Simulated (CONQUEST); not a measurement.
Crystal: GaN.

```
Ga N
1.0
     3.18693    0.00000    0.00000
     0.00000    3.18693    0.00000
     0.00000    0.00000    4.50700
Ga N
2 2
Direct
  0.00000 0.00000 0.00000
  0.50000 0.50000 0.50000
  0.00000 0.50000 0.75000
  0.50000 0.00000 0.25000
```

The cell is a database's computed one.

Base run:

- Program: CONQUEST 1.3
- Functional: PBE
- Potentials or basis: PseudoDojo NC PBE, DZP, grid cutoff 150 Ha
- k mesh: 8 × 8 × 6
- Occupations: fermi-dirac, width 0.05 eV
- Spin: no spin polarisation

Its results: band gap on the k mesh 1.84 eV; pressure 8.7 GPa.

Question: The run is repeated on the same cell with these changes: potentials or basis from PseudoDojo NC PBE, DZP, grid cutoff 150 Ha to PseudoDojo NC PBE, SZP, grid cutoff 150 Ha; k mesh from 8 × 8 × 6 to 6 × 6 × 4. What comes out?

Answer: Band gap on the k mesh 2.20 eV; pressure 9.9 GPa.

Caveats: the basis of atomic orbitals isn't converged, which shifts pressures, moduli and gaps; the run breaks the cell's symmetry a little; the box holds several primitive cells, so bands are folded and the points are those of the box's own zone (some runs); the atomic basis is small (some runs).

A k mesh can miss the band edges.

Of two timed runs behind this (PBE single point), the shorter needed 66 s of wall time and the longer 88 s, on one thread of AMD EPYC 9R45 (Zen 5) or Intel Xeon Platinum 8375C (Ice Lake). Launch command: `Conquest`. The hosts were shared with other jobs.
